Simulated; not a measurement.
**Relaxing KRbMnF₆**

All numbers below come from DFT PBE, scalar-relativistic, plane waves, PAW. Cutoff 420 eV, Γ-centred k mesh, Gaussian smearing, collinear spin, first started from parallel moments.

The start is a database structure of KRbMnF₆, space group F-43m (No. 216).

```yaml
crystal:
  lattice:
    - [0.00000, 4.27204, 4.27204]
    - [4.27204, 0.00000, 4.27204]
    - [4.27204, 4.27204, 0.00000]
  atoms:
    - { symbol: K, position: [0.75000, 0.75000, 0.75000] }
    - { symbol: Rb, position: [0.25000, 0.25000, 0.25000] }
    - { symbol: Mn, position: [0.00000, 0.00000, 0.00000] }
    - { symbol: F, position: [0.21646, 0.78354, 0.21646] }
    - { symbol: F, position: [0.21646, 0.21646, 0.78354] }
    - { symbol: F, position: [0.78354, 0.21646, 0.21646] }
    - { symbol: F, position: [0.78354, 0.21646, 0.78354] }
    - { symbol: F, position: [0.78354, 0.78354, 0.21646] }
    - { symbol: F, position: [0.21646, 0.78354, 0.78354] }
```

Steps on the 4×4×4 mesh (9 atoms). 4 of 4 steps are shown, and the free energy counts from the last. Trial steps that were taken back and renewals of the plane-wave basis can be among the rows.

```
step  ΔF (meV/atom) V (Å³/atom) P (GPa) largest force component (eV/Å)
   1            2.8        17.33    -1.36                           0.416
   2            1.2        17.54    -0.81                           0.183
   3            0.2        17.38     0.09                           0.017
   4            0.0        17.38     0.11                           0.017
```

A final relaxation ran on a 6×6×6 mesh. The relaxed crystal, F-43m (No. 216):

```cif
data_structure
_symmetry_space_group_name_H-M 'F-43m'
_symmetry_Int_Tables_number 216
_cell_length_a 8.5599
_cell_length_b 8.5599
_cell_length_c 8.5599
_cell_angle_alpha 90.000
_cell_angle_beta 90.000
_cell_angle_gamma 90.000
_cell_volume 627.20
loop_
_atom_site_label
_atom_site_type_symbol
_atom_site_symmetry_multiplicity
_atom_site_Wyckoff_symbol
_atom_site_fract_x
_atom_site_fract_y
_atom_site_fract_z
_atom_site_occupancy
K1 K 4 c 0.25000 0.25000 0.25000 1
Rb1 Rb 4 d 0.25000 0.25000 0.75000 1
Mn1 Mn 4 a 0.00000 0.00000 0.00000 1
F1 F 24 f 0.50000 0.00000 0.28622 1
```

```
Volume per atom          : 17.42 Å³
Density                  : 3.11 g/cm³
Energy over the elements : -2.712 eV/atom
Gap on the 6×6×6 mesh    : 2.70 eV
Net moment per atom      : 0.33 μB
Largest site moment      : 2.39 μB
```

Formation energies are uncorrected and refer to the elements' standard structures at the same level (F₂ as a molecule).

The final run used a 6×6×6 mesh on its 9-atom cell and 0.02 eV smearing.

Symmetry constrained the relaxation, so the result can be a saddle point.

Cost: 3 runs of about 2.5 core-minutes in all, on Oxide Virtual Turin-like Processor (Zen 5) (shared hosts).